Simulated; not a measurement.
Runs of the program on PtSe2 (Sudovikovite). It takes space group P-3m1 (No. 164, trigonal). Conventional cell: a = 3.724 Å, b = 3.724 Å, c = 5.062 Å, α = 90.00°, β = 90.00°, γ = 120.00°. Pt (site symmetry -3m) is surrounded by 6 Se at 2.49 Å. Se (site symmetry 3m) is surrounded by 3 Pt at 2.49 Å.

```tsv
task	level	spin	cell	k mesh	cutoff (eV)	smearing	points for each segment of the path	gap on the mesh (eV)	pressure (GPa)	relaxed volume (Å³/atom)	largest force (eV/Å)
relaxation of cell and atoms	revPBE+D3(BJ)	off	relaxed	8 × 8 × 5	420	fermi-dirac 0.05 eV	-	-	0.0	19.11	-
band structure	r2SCAN	off	as given	8 × 8 × 5	500	fermi-dirac 0.05 eV	14	none	4.9	-	(a)
single point	PBE	off	as given	8 × 8 × 5	420	gaussian 0.015 eV	-	none	7.3	-	0.57
single point	PBE	off	as given	8 × 8 × 5	420	gaussian 0.012 eV	-	none	7.3	-	0.57
relaxation of cell and atoms	PBE+D4	off	relaxed	8 × 8 × 5	420	fermi-dirac 0.05 eV	-	none	0.0	19.78	-
relaxation of cell and atoms	PBE+D3(BJ)	off	relaxed	8 × 8 × 5	420	fermi-dirac 0.05 eV	-	none	0.0	(b)	-
relaxation of cell and atoms	revPBE+D4	off	relaxed	8 × 8 × 5	420	fermi-dirac 0.05 eV	-	-	0.0	19.28	-
single point	PBE	off	as given	8 × 8 × 5	420	gaussian 0.014 eV	-	none	7.3	-	0.57
single point	PBE	off	as given	8 × 8 × 5	420	gaussian 0.013 eV	-	none	7.3	-	0.57
relaxation of cell and atoms	BLYP	off	relaxed	8 × 8 × 5	420	fermi-dirac 0.05 eV	-	1.29	0.0	38.49	-
band structure	r2SCAN	SOC, no magnetisation	as given	6 × 6 × 4	500	fermi-dirac 0.05 eV	14	none	4.9	-	0.36
```

Alike in all rows: potentials or basis built-in PAW.

Fill in the values left out.

(a) 0.37; (b) 19.76.

Caveats: the plane-wave basis is chosen anew once the cell has moved, so the energies of steps on either side of that aren't comparable (some runs); the PAW data sets come from PBE, with cores solved anew for the run's functional, which leaves a small shift of forces and pressure (some runs); spin-orbit coupling is left out, which moves the levels of the heavy elements (some runs); pairwise dispersion overbinds metals, which lowers pressure and volume (some runs); the volume moved by over 15 % (some runs); odd divisions of the mesh miss points on the zone boundary, where band edges often lie, so the gap on the mesh can be too wide (some runs); the volume moved by +90 % from the deposited cell, more than functionals usually miss (some runs).

A k mesh can miss the band edges, and rows without SOC leave out spin-orbit coupling on Pt, Se.

A gap of «none» marks a metal or a gap under the smearing width.

Timing: 11 timed runs behind this (inputs of 3 atoms) needed 3.5 s to 3.3 min of wall time each (median 22 s), on 2 threads of Intel Xeon at 2.5 GHz (Skylake/Cascade Lake). Of these: PBE single point (4 runs), 3.5 to 5.3 s each; r2SCAN band structure, 16 s; revPBE+D4 cell relaxation, 26 s; PBE+D4 cell relaxation, 31 s; r2SCAN band structure with spin-orbit coupling, 2.2 min; BLYP cell relaxation, 3.3 min. Launch command: `dft run input.yaml --threads 2 --pin off --max-ram 5632MiB --backend cpu --events-out ev --progress --plain --runs-dir out`. This isn't a like-for-like benchmark. The hosts were shared, and the program was a development build.
